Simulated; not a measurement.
CuPd, space group Pm-3m: relaxations under a series of pressures, run with the Python package of the program (0.2.0).

The script, `run_compress.py`:
```python
'''Cell of CuPd under pressure.'''

import argparse
import warnings

import dft as az
import numpy as np

parser = argparse.ArgumentParser(description='Cell of CuPd under pressure.')
parser.add_argument('--ecut', type=float, required=True, help='basis')
parser.add_argument('--xc', required=True, help='exchange-correlation functional')
parser.add_argument('--occupations', default='fermi_dirac', help='how the bands are filled')
args = parser.parse_args()

def edges_and_angles(cell):
    cell = np.asarray(cell)
    a, b, c = np.linalg.norm(cell, axis=1)
    cosines = cell[1] @ cell[2] / (b * c), cell[0] @ cell[2] / (a * c), cell[0] @ cell[1] / (a * b)
    return (a, b, c, *np.degrees(np.arccos(cosines)))

warnings.simplefilter('ignore', az.DeckWarning)

cupd = (
    az.Lattice.of((2.988, 0.0, 0.0), (0.0, 2.988, 0.0), (0.0, 0.0, 2.988))
    .atom('Cu', (0.0, 0.0, 0.0))
    .atom('Pd', (0.5, 0.5, 0.5))
)

calc = (
    cupd.calculation()
    .basis(args.ecut)
    .functional(args.xc)
    .occupations(args.occupations, width=100 * az.meV)
    .kpoints(9, center='gamma')  # sampling of the Brillouin zone
)

# H = F + PV, with 1 GPa A^3 = 1/160.21766 eV
rows = []
for pressure in [0, 10, 20, 30, 40]:
    done = calc.relax(cell=True, pressure=pressure).run(threads=1)
    cell = done.lattice.cell_ang
    n_atoms = len(done.lattice.sites)
    volume = abs(np.linalg.det(cell)) / n_atoms
    enthalpy = done.report['free_energy_ev'] / n_atoms + pressure * volume / 160.21766
    rows.append((pressure, volume, enthalpy, *edges_and_angles(cell)))
    print(f'{pressure} GPa done: {volume:.4f} A^3/atom')

print(' P (GPa)  V (A^3/atom)  H (eV/atom)     a       b       c')
for row in rows:
    print('{:8.1f} {:12.4f} {:14.5f} {:7.4f} {:7.4f} {:7.4f}'.format(*row[:6]))
p, v = np.array([row[0] for row in rows], float), np.array([row[1] for row in rows])
print('mean bulk modulus between rows (GPa):', np.round(-np.diff(p) / np.diff(np.log(v)), 1))
```

Its results, one of them left out:

| P (GPa) | relaxed V (Å³/atom) |
| --- | --- |
| 0 | 13.703 |
| 10 | 12.958 |
| 20 | 12.398 |
| 30 | 11.952 |
| 40 | ? |

What volume does the cell relax to at 40 GPa?

Murnaghan's form V = V0 (1 + B' P / B0)^(-1/B') through the 4 rows shown gives V0 = 13.704 Å³, B0 = 156.2 GPa and B' = 4.72, and so 11.585 Å³ an atom at 40 GPa. The run gave 11.582 Å³, 0.03 % away.

The run is spin-unpolarised. At a fixed pressure a relaxation lowers the enthalpy F + PV, while F alone can rise. The mesh is modest for a metal, so energies can be off by several to tens of meV an atom and pressures by half a GPa or more; differences at equal mesh fare better. The structure is a deposited one; some such entries were measured under pressure or heat, so a shift against it needn't be the functional's error alone. Symmetry holds the cell in this phase, whether or not it is the stable one at each pressure. It ran for 36 s on 1 thread of Arm Neoverse V1 (shared host), peak memory 0.42 GiB.

(A comment or docstring line of the script was reworded after the run, the code is as it ran.)
